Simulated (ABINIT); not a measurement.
# AlAs (Fm-3m) in ABINIT: a series of runs

The runs below take AlAs through equation of state, with LDA, PBEsol.

Program: ABINIT 10.8.3 (patched build). These are calculated values, not measurements. Logs are shortened: lines on timing, memory, paths and dates and some standing lists are left out, and cuts for length are marked. The log counts tension as positive stress, the text compression.

## (1) The structure

Symmetry: Fm-3m, No. 225, cubic system. Conventional cell: a = 5.297 Å, b = 5.297 Å, c = 5.297 Å, α = 90.00°, β = 90.00°, γ = 90.00°. Around As (site symmetry m-3m) lie 6 Al at 2.65 Å. Al (site symmetry m-3m) is surrounded by 6 As at 2.65 Å.

Measurements of this composition are mostly on another form, of space group No. 216.

## (2) Equation of state, LDA

run.abi

```
# Datasets: one volume each
ndtset 7
getwfk -1
scalecart1 3*0.9795861087
scalecart2 3*0.9864848297
scalecart3 3*0.9932883884
scalecart4 3*1.0000000000
scalecart5 3*1.0066227096
scalecart6 3*1.0131594038
scalecart7 3*1.0196128224

# Pseudopotentials
pp_dirpath "./"
pseudos "As.LDA_PW-JTH.xml, Al.LDA_PW-JTH.xml"

# Structure
acell 3.7454823945 3.7454823945 3.7454823945 Angstrom
rprim
     0.0000000000     0.7071067812     0.7071067812
     0.7071067812     0.0000000000     0.7071067812
     0.7071067812     0.7071067812     0.0000000000
ntypat 2
znucl 33 13
natom 2
typat 1 2
xred
     0.0000000000     0.0000000000     0.0000000000
     0.5000000000     0.5000000000     0.5000000000

# Plane-wave basis
ecut 15.0
pawecutdg 30.0

# k points
kptopt 1
ngkpt 9 9 9
nshiftk 1
shiftk 0.0 0.0 0.0

# Exchange and correlation
ixc 7

# Bands and occupations
nband 13
occopt 3
tsmear 0.05 eV

# SCF cycle
nstep 100
tolvrs 1.0e-9

# Output
iomode 3
prtwf 1
prtden 0
prteig 0
prtebands 0
enunit 2
```

Potentials or basis: JTH PAW LDA v2.0.

Launch:

```
> abinit run.abi > log 2>&1
```

run.abo:

```text
.Version 10.8.3 of ABINIT
 DATASET    1 : space group Fm -3 m (#225); Bravais cF (face-center cubic)
================================================================================
 Values of the parameters that define the memory need for DATASET  1.
     intxc =       0    ionmov =       0      iscf =      17    lmnmax =      18
     lnmax =       6     mgfft =      27  mpssoang =       3    mqgrid =    3001
     natom =       2  nloc_mem =       2    nspden =       1   nspinor =       1
    nsppol =       1      nsym =      48    n1xccc =       1    ntypat =       2
    occopt =       3   xclevel =       1
       mpw =         663          nfft =       19683          nkpt =          35
 PAW method is used; the additional fine FFT grid is defined by:
   mgfftf=        36    nfftf =     46656
================================================================================
================================================================================
[... 71 lines left out ...]
 DATASET    7 : space group Fm -3 m (#225); Bravais cF (face-center cubic)
================================================================================
 Values of the parameters that define the memory need for DATASET  7.
     intxc =       0    ionmov =       0      iscf =      17    lmnmax =      18
     lnmax =       6     mgfft =      27  mpssoang =       3    mqgrid =    3001
     natom =       2  nloc_mem =       2    nspden =       1   nspinor =       1
    nsppol =       1      nsym =      48    n1xccc =       1    ntypat =       2
    occopt =       3   xclevel =       1
       mpw =         751          nfft =       19683          nkpt =          35
 PAW method is used; the additional fine FFT grid is defined by:
   mgfftf=        36    nfftf =     46656
================================================================================
================================================================================

--------------------------------------------------------------------------------
------------- Echo of variables that govern the present computation ------------
--------------------------------------------------------------------------------
 -outvars: echo values of preprocessed input variables --------
            acell      7.0779359350E+00  7.0779359350E+00  7.0779359350E+00 Bohr
              amu      7.49215900E+01  2.69815390E+01
             ecut      1.50000000E+01 Hartree
           enunit           2
           getwfk          -1
              ixc           7
           jdtset        1    2    3    4    5    6    7
         kptrlatt        9    0    0      0    9    0      0    0    9
          kptrlen1     6.24010295E+01
          kptrlen2     6.28404878E+01
          kptrlen3     6.32738842E+01
          kptrlen4     6.37014234E+01
          kptrlen5     6.41232994E+01
          kptrlen6     6.45396962E+01
          kptrlen7     6.49507881E+01
[... 75 lines left out ...]

 chkinp: Checking input parameters for consistency, jdtset=   2.
[... 40 lines left out ...]
 getcut: wavevector=  0.0000  0.0000  0.0000  ngfft=  36  36  36
         ecut(hartree)=     30.000   => boxcut(ratio)=   2.10585

--- Pseudopotential description ------------------------------------------------
- pspini: atom type   1  psp file is ./As.LDA_PW-JTH.xml
 Pseudopotential format is: paw10
 basis_size (lnmax)=  6 (lmn_size= 18), orbitals=   0   0   1   1   2   2
 Spheres core radius: rc_sph= 2.10391912
 Shapefunction is BESSEL type: shapef(r,l)=aa(1,l)*jl(q(1,l)*r)+aa(2,l)*jl(q(2,l)*r)
 Radius for shape functions =  1.70360438
 Compensation charge density is not taken into account in XC energy/potential

- pspini: atom type   2  psp file is ./Al.LDA_PW-JTH.xml
 Pseudopotential format is: paw10
 basis_size (lnmax)=  4 (lmn_size=  8), orbitals=   0   0   1   1
 Spheres core radius: rc_sph= 1.90363307
 Shapefunction is SIN type: shapef(r)=[sin(pi*r/rshp)/(pi*r/rshp)]**2
 Radius for shape functions =  1.60786206
 Compensation charge density is not taken into account in XC energy/potential

   3.15519731E+02                                ecore*ucvol(ha*bohr**3)
--------------------------------------------------------------------------------

================================================================================

--- !BeginCycle
iteration_state: {dtset: 1, }
solver: {iscf: 17, nstep: 100, nline: 4, wfoptalg: 10, }
tolerances: {tolvrs: 1.00E-09, }
...
[... 1277 lines left out ...]
-Cartesian components of stress tensor (GPa)         [Pressure= -7.9345E+00 GPa]
- sigma(1 1)=  7.93446993E+00  sigma(3 2)=  0.00000000E+00
- sigma(2 2)=  7.93446993E+00  sigma(3 1)=  0.00000000E+00
- sigma(3 3)=  7.93446993E+00  sigma(2 1)=  0.00000000E+00

== END DATASET(S) ==============================================================
================================================================================

 -outvars: echo values of variables after computation  --------
            acell      7.0779359350E+00  7.0779359350E+00  7.0779359350E+00 Bohr
           etotal1    -1.1628319435E+02
           etotal2    -1.1628319265E+02
           etotal3    -1.1628288024E+02
           etotal4    -1.1628229006E+02
           etotal5    -1.1628145283E+02
           etotal6    -1.1628039697E+02
           etotal7    -1.1627914545E+02
            fcart1    -0.0000000000E+00 -0.0000000000E+00 -0.0000000000E+00
                      -0.0000000000E+00 -0.0000000000E+00 -0.0000000000E+00
            fcart2    -0.0000000000E+00 -0.0000000000E+00 -0.0000000000E+00
                      -0.0000000000E+00 -0.0000000000E+00 -0.0000000000E+00
            fcart3    -0.0000000000E+00 -0.0000000000E+00 -0.0000000000E+00
                      -0.0000000000E+00 -0.0000000000E+00 -0.0000000000E+00
            fcart4    -0.0000000000E+00 -0.0000000000E+00 -0.0000000000E+00
                      -0.0000000000E+00 -0.0000000000E+00 -0.0000000000E+00
            fcart5    -0.0000000000E+00 -0.0000000000E+00 -0.0000000000E+00
                      -0.0000000000E+00 -0.0000000000E+00 -0.0000000000E+00
[... 38 lines left out ...]
                       0.0000000000E+00  0.0000000000E+00  0.0000000000E+00
           xangst1     0.0000000000E+00  0.0000000000E+00  0.0000000000E+00
                       2.5943907071E+00  2.5943907071E+00  2.5943907071E+00
           xangst2     0.0000000000E+00  0.0000000000E+00  0.0000000000E+00
                       2.6126616661E+00  2.6126616661E+00  2.6126616661E+00
           xangst3     0.0000000000E+00  0.0000000000E+00  0.0000000000E+00
                       2.6306805920E+00  2.6306805920E+00  2.6306805920E+00
           xangst4     0.0000000000E+00  0.0000000000E+00  0.0000000000E+00
                       2.6484560000E+00  2.6484560000E+00  2.6484560000E+00
           xangst5     0.0000000000E+00  0.0000000000E+00  0.0000000000E+00
                       2.6659959550E+00  2.6659959550E+00  2.6659959550E+00
           xangst6     0.0000000000E+00  0.0000000000E+00  0.0000000000E+00
                       2.6833081020E+00  2.6833081020E+00  2.6833081020E+00
           xangst7     0.0000000000E+00  0.0000000000E+00  0.0000000000E+00
                       2.7003996972E+00  2.7003996972E+00  2.7003996972E+00
             xred      0.0000000000E+00  0.0000000000E+00  0.0000000000E+00
                       5.0000000000E-01  5.0000000000E-01  5.0000000000E-01
 Calculation completed.
```

Run time: 46 s. Hardware: 1 thread of Arm Neoverse V2, shared host; peak memory 0.11 GiB.

Results:

```yaml
Equilibrium_volume: 17.64 Å³/atom
Bulk_modulus: 92 GPa
Pressure_derivative_of_the_bulk_modulus: 4.6
```

Energy against volume, from the lowest point:
```tsv
volume (Å³/atom)	energy (meV/atom)
17.462	0.00
17.834	0.02
18.206	4.27
18.577	12.30
18.949	23.69
19.320	38.06
19.692	55.09
```

Caveat: pressures at fixed basis lie under the slope of the energies.

## (3) Equation of state, PBEsol

run.abi, as its differences from that of step 2:

```diff
@@ -13,3 +13,3 @@
 pp_dirpath "./"
-pseudos "As.LDA_PW-JTH.xml, Al.LDA_PW-JTH.xml"
+pseudos "As.GGA_PBE-JTH.xml, Al.GGA_PBE-JTH.xml"
 
@@ -32,2 +32,3 @@
 pawecutdg 30.0
+pawxcdev 0
 
@@ -40,3 +41,3 @@
 # Exchange and correlation
-ixc 7
+ixc -116133
```

Potentials or basis: JTH PAW PBE v2.0.

Launch:

```
> abinit run.abi > log 2>&1
```

It took 70 s on 1 thread of Arm Neoverse V2, shared host; peak memory 0.13 GiB.

Results (log left out):

```yaml
Equilibrium_volume: 18.08 Å³/atom
Bulk_modulus: 89 GPa
Pressure_derivative_of_the_bulk_modulus: 4.5
```

Energy against volume, from the lowest point:
| volume (Å³/atom) | energy (meV/atom) |
| --- | --- |
| 17.462 | 5.90 |
| 17.834 | 0.68 |
| 18.206 | 0.00 |
| 18.577 | 3.43 |
| 18.949 | 10.50 |
| 19.320 | 20.82 |
| 19.692 | 34.04 |

Caveat: pressures at fixed basis lie under the slope of the energies; the PAW data sets were made with another functional, which shifts forces and pressure a little.

## (4) For comparison

An earlier run on the cell as given: functional PBE; potentials or basis JTH PAW PBE v2.0; cutoff 408 eV; k mesh 9 × 9 × 9; occupations fermi-dirac, width 0.05 eV; no spin polarisation.

* Pressure: 0.1 GPa
* Band gap on the k mesh: none (metal or under the smearing width)
* Valence electrons inside the program's atomic spheres: As 12.68; Al 0.70

## (5) Summary

```csv
task,level,potentials or basis,V0 of scaled cells (Å³/atom),B0 (GPa)
equation of state,LDA,JTH PAW LDA v2.0,17.64,92
equation of state,PBEsol,JTH PAW PBE v2.0,18.08,89
single point,PBE,JTH PAW PBE v2.0,-,-
```

Alike in all rows: no spin polarisation; cell as given; k mesh 9 × 9 × 9; cutoff (eV) 408; smearing fermi-dirac 0.05 eV.

Caveats: pressures at fixed basis lie under the slope of the energies (some runs); the PAW data sets were made with another functional, which shifts forces and pressure a little (some runs).

Absolute energies hang on the potentials; compare differences alone.
